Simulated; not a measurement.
**LaTaO4 (Cmc2_1): a single-point run**

Wanted: a converged single-point run for LaTaO4 (Cmc2_1), and a check of what comes out. The structure is shown as the input types it.

Method: DFT PBE, scalar-relativistic, plane waves, PAW.

2 further runs of the same task are left out: 2 that didn't finish.

## Step 1: The structure to begin with

It takes space group Cmc2_1 (No. 36, orthorhombic). The conventional cell has a = 3.969 Å, b = 14.982 Å, c = 5.669 Å, α = 90.00°, β = 90.00°, γ = 90.00°. La (site symmetry m) has 7 O at 2.39 to 2.71 Å as nearest neighbours. Ta (site symmetry m) is surrounded by 6 O at 1.92 to 2.10 Å. O (site symmetry m) is surrounded by 1 Ta at 2.08 Å and 3 La at 2.39 to 2.44 Å. O (site symmetry m) is surrounded by 1 Ta at 1.92 Å and 3 La at 2.55 to 2.71 Å. O (site symmetry m) is surrounded by 2 Ta at 2.00 Å and 1 La at 2.69 Å. Around O (site symmetry m) lie 2 Ta at 1.92 to 2.10 Å.

Structure file:

```
La Ta O
1.0
     1.98469   -7.49092    0.00000
     1.98469    7.49092    0.00000
     0.00000    0.00000    5.66889
La Ta O
2 2 8
Direct
  0.82453 0.17547 0.82977
  0.17547 0.82453 0.32977
  0.58458 0.41542 0.78111
  0.41542 0.58458 0.28111
  0.69834 0.30166 0.57165
  0.30166 0.69834 0.07165
  0.66346 0.33654 0.04794
  0.33654 0.66346 0.54794
  0.08850 0.91150 0.74554
  0.91150 0.08850 0.24554
  0.52834 0.47166 0.44198
  0.47166 0.52834 0.94198
```

## Step 2: Input and run

File input.yaml:

```yaml
crystal:
  lattice:
    - [1.9846912203, -7.4909237886, 0.0]
    - [1.9846912203, 7.4909237886, 0.0]
    - [0.0, 0.0, 5.6688932121]
  atoms:
    - { symbol: La, position: [0.8245263226, 0.1754736774, 0.8297735888] }
    - { symbol: La, position: [0.1754736774, 0.8245263226, 0.3297735888] }
    - { symbol: Ta, position: [0.5845755208, 0.4154244792, 0.7811135752] }
    - { symbol: Ta, position: [0.4154244792, 0.5845755208, 0.2811135752] }
    - { symbol: O, position: [0.6983404506, 0.3016595494, 0.5716547241] }
    - { symbol: O, position: [0.3016595494, 0.6983404506, 0.0716547241] }
    - { symbol: O, position: [0.66346101, 0.33653899, 0.0479373374] }
    - { symbol: O, position: [0.33653899, 0.66346101, 0.5479373374] }
    - { symbol: O, position: [0.0884980435, 0.9115019565, 0.7455413391] }
    - { symbol: O, position: [0.9115019565, 0.0884980435, 0.2455413391] }
    - { symbol: O, position: [0.528336053, 0.471663947, 0.4419794353] }
    - { symbol: O, position: [0.471663947, 0.528336053, 0.9419794353] }
basis:
  ecutwfc: "120 eV"
  ecutrho_ratio: 4
kpoints:
  mp_grid: { grid: [6, 6, 4] }
hamiltonian:
  xc: pbe
scf:
  occupations: { method: gaussian, width: 0.05 }
  max_iter: 50
output:
  forces: true
  stress: true
```

Launch:

```sh
$ dft run input.yaml --threads 4 --pin off --max-ram 8192MiB --backend cpu --events-out ev --progress --plain --runs-dir out
```

Q: Will this input give a usable result? If not, why, and what should change?

This run ends as converged, with warnings (cutoff below recommended). It gives a largest force of 3.9 eV/Å, which is large; a structure far from rest gives such values too, whatever the setting.

The suspect setting: basis.ecutwfc is 120 eV. The cutoff lies far under what these potentials need. The potentials' recommended cutoff is 420 eV.

Run again and compare: set basis.ecutwfc to 420.

Timing: of two timed runs behind this (inputs of 12 atoms), the shorter took 2.8 s of wall time and the longer 83 s, on 4 threads of Arm Neoverse V2. For example: PBE single point, 83 s. The hosts were shared, and the program was a development build.
